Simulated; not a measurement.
The calculation used an electronic-structure code, DFT PBE, scalar-relativistic, plane waves, PAW, and for the lanthanide a 4f-in-core norm-conserving potential. Cutoff 690 eV, Γ-centred meshes of about 0.25 Å⁻¹ or finer for metals and 0.3 Å⁻¹ for insulators (2π included), Gaussian smearing. No spin polarisation. Cell and atoms relax within the symmetry of the start, first on a coarse mesh.

One candidate of a structure search for HoSb was a random cell (C2/c), with a guessed size:

```
Ho Sb
1.0
     2.64369   -3.49809    0.00000
     2.64369    3.49809    0.00000
    -2.35736    0.00000    5.91272
Ho Sb
2 2
Direct
  0.50000 0.00000 0.00000
  0.00000 0.50000 0.50000
  0.58189 0.41811 0.75000
  0.41811 0.58189 0.25000
```

Task: What does it relax into?

Result: It goes from C2/c at 27.3 Å³/atom to P6_3/mmc at 30.2 Å³/atom, and is of the nickel arsenide type. Conventional cell: a = 4.337 Å, c = 7.407 Å. Ho has 6 Sb at 3.11 Å; Sb is surrounded by 6 Ho at 3.11 Å.

```
Ho Sb
1.0
     4.33729    0.00000    0.00000
    -2.16864    3.75620    0.00000
     0.00000    0.00000    7.40671
Ho Sb
2 2
Direct
  0.00000 0.00000 0.00000
  0.00000 0.00000 0.50000
  0.66667 0.33333 0.75000
  0.33333 0.66667 0.25000
```

Task: Compare it with the best structure found for HoSb at this level.

Result: It lies 62 meV/atom above the lowest cell, into which a cell as deposited in COD also relaxes. That cell is of the rock salt type. Space group Fm-3m (No. 225), cubic, a = 6.164 Å. Around Ho lie 6 Sb at 3.08 Å; Sb has 6 Ho at 3.08 Å. Counting Sb atoms around Ho (those within 1.25 times the shortest such distance or 1.15 times the sum of covalent radii, 1.27 where that leaves under three), the guess's end and the lowest cell both have Ho 6. The lowest cell has 29.3 Å³/atom and no gap on its mesh; the guess's end has none either. The guess's end came back after random moves of its atoms, so it may be a metastable form.

Spin–orbit coupling, which can matter for Sb, is left out. Forms with larger cells weren't tried and may lie lower. Some structure types and database cells were kept out of the candidates from the start, so a known form may be missing.

The lanthanide is trivalent by construction, without f bands, f moments or other valences.

Run times: 5 of the runs behind this (PBE cell relaxation; inputs of 2 to 4 atoms) took 12 to 67 s of wall time each (median 14 s), on one thread of AMD EPYC 9R45 (Zen 5). Launch command: `dft run input.yaml --threads 1 --pin off --max-ram 2816MiB --backend cpu --events-out ev --progress --plain --runs-dir out`. The hosts were shared, and the program was a development build.
